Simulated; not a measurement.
The cell is KSb4F13 (I-4) from a database structure; cell and atoms were relaxed with r2SCAN+rVV10. Space group I-4 (No. 82), tetragonal; a = 9.374 Å, c = 6.324 Å in the conventional setting, 15.43 Å³ an atom. K is surrounded by 8 F at 2.62–2.90 Å; Sb is surrounded by 4 F at 1.96–2.47 Å; F is surrounded by 1 Sb at 1.96 Å and 1 K at 2.90 Å; F is surrounded by 1 Sb at 1.99 Å and 1 K at 2.62 Å; F is surrounded by 4 Sb at 2.47 Å; F is surrounded by 1 Sb at 1.99 Å.

```
K Sb F
1.0
    -4.68686    4.68686    3.16191
     4.68686   -4.68686    3.16191
     4.68686    4.68686   -3.16191
K Sb F
1 4 13
Direct
  0.50000 0.50000 0.00000
  0.70022 0.02556 0.72992
  0.02970 0.29978 0.32534
  0.97444 0.70436 0.67466
  0.29564 0.97030 0.27008
  0.13141 0.45805 0.13218
  0.00077 0.86859 0.32664
  0.54195 0.67413 0.67336
  0.32587 0.99923 0.86782
  0.90842 0.68809 0.92488
  0.25000 0.75000 0.50000
  0.03778 0.48620 0.71731
  0.67953 0.96222 0.44842
  0.51380 0.23111 0.55158
  0.76889 0.32047 0.28269
  0.76321 0.98354 0.07512
  0.31191 0.23679 0.22033
  0.01646 0.09158 0.77967
```

The questions ask for values computed with an electronic-structure code on this geometry. (Simulation; no magnetic order is allowed.)

Given (6×6×6 mesh): r2SCAN gives an indirect gap of 5.26 eV, from Γ to k = (0.281, 0.292, -0.292); the least direct gap is 5.45 eV at Γ–Z (0.60 of the way from Γ).

Task: How does the gap change from r2SCAN to PBE (6×6×6)?

Result: The PBE gap is indirect, 4.78 eV (Γ to Γ–Z (0.80 of the way from Γ)), below the direct gap of 4.95 eV at Γ–Z (0.60 of the way from Γ). The gap differs by -0.48 eV from r2SCAN's.

Task: How does the gap change from r2SCAN to PBE+SOC (6×6×6)?

Result: The PBE+SOC gap is indirect, 4.73 eV (Γ to k = (0.281, 0.292, -0.292)), below the direct gap of 4.89 eV at Γ–Z (0.60 of the way from Γ). Spin-orbit coupling itself accounts for -0.055 eV. The gap differs by -0.53 eV from r2SCAN's.

Task: What does HSE06 give for the gap (4×4×4 mesh)?

Result: HSE06 gives an indirect gap of 6.08 eV, from Γ to k = (0.281, 0.292, -0.292); the least direct gap is 6.30 eV at Γ–Z (0.60 of the way from Γ). The gap differs by +0.82 eV from r2SCAN's.

Task: What does PBE0 give for the gap (4×4×4 mesh)?

Result: The PBE0 gap is indirect, 6.83 eV (Γ to k = (0.281, 0.292, -0.292)), below the direct gap of 7.05 eV at Γ–Z (0.60 of the way from Γ). The gap differs by +1.57 eV from r2SCAN's.

Task: How strongly does the crystal screen a field with clamped ions (r2SCAN)?

Result: ε∞: 2.67 along x and y, 2.68 along z. Born charges, averaged over directions: K +1.33, Sb +3.73, F -1.64 to -1.13 e. The program notes that the ground state's band table doesn't vouch for all the bands that the response reads.

Only the levels marked +SOC include spin-orbit coupling.

Where an edge lies off the special points, it is a point of the mesh or the k point where a search put PBE's edge or least direct gap, reused for the other functionals, whose own edges may lie a little apart; PBE's own value is read along its path and can be a few hundredths of an eV high.

Coordinates of k points refer to the reciprocal vectors of the primitive cell of the runs.

Timing: 8 timed runs behind this (inputs of 18 atoms) took 26 s to 2.9 min of wall time each (median 51 s), on one NVIDIA H100 GPU, with 4 threads of AMD EPYC 7R13 (Zen 3). Of these: r2SCAN single point, 26 s; PBE band structure, 31 s; r2SCAN+rVV10 relaxation, 49 s; PBE0 single point, 2.1 min; HSE06 single point, 2.9 min. Each time covers all that its run computed. The hosts were shared, so the times are rough. The program was a development build.
